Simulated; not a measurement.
Method: DFT PBE, scalar-relativistic, plane waves, PAW. All cells share a 420 eV cutoff and Γ-centred k meshes spaced at most about 0.3 Å⁻¹ (about 0.25 or finer for metals, 2π included). No spin polarisation.

Temperature and zero-point effects are left out.

Compare these two cells of Ca2Bi, each relaxed at this level.

A.

```xyz
6
Lattice="-2.4315 2.4315 8.5155 2.4315 -2.4315 8.5155 2.4315 2.4315 -8.5155" Properties=species:S:1:pos:R:3 pbc="T T T"
Ca    0.0000    2.4315    0.0000
Ca    2.4315    0.0000    0.0000
Ca    0.0000    0.0000    5.5568
Ca    0.0000    0.0000   11.4742
Bi    0.0000    0.0000    2.3247
Bi    0.0000    0.0000   14.7062
```

B.

```xyz
9
Lattice="7.4495 0.0000 0.0000 -3.7248 6.4515 0.0000 0.0000 0.0000 6.8732" Properties=species:S:1:pos:R:3 pbc="T T T"
Ca    1.9948    1.7649    1.8021
Ca    4.9237    0.8451    6.3842
Ca    4.2558    3.8415    4.0932
Ca    0.5310    2.6100    5.0710
Ca   -1.7300    4.6866    0.4889
Ca    1.1990    5.6064    2.7800
Bi    2.3940    0.0000    4.5821
Bi   -1.1970    2.0733    2.2911
Bi    2.5278    4.3782    0.0000
```

Question: Which form is favoured at zero pressure, and by what margin per atom?

Answer: A is lower, by 239 meV/atom. A has space group I4/mmm (No. 139), 33.6 Å³/atom and no gap on its mesh; B has space group P3_221 (No. 154), 36.7 Å³/atom and no gap. Counting all near atoms (those within 1.25 times the shortest distance at each site; a plus sign parts nearer from farther groups; a slash parts the counts of unlike sites), A has Ca 9/8+4, Bi 9 and B has Ca 3+5, Bi 6. The denser one is the lower, and pressure would at first widen the difference. Origin: A, reached from a cell as deposited in COD, among other starts; B, invented.

These runs have no spin–orbit coupling, which can matter for Bi. Cells relaxed within their symmetry can be saddle points.
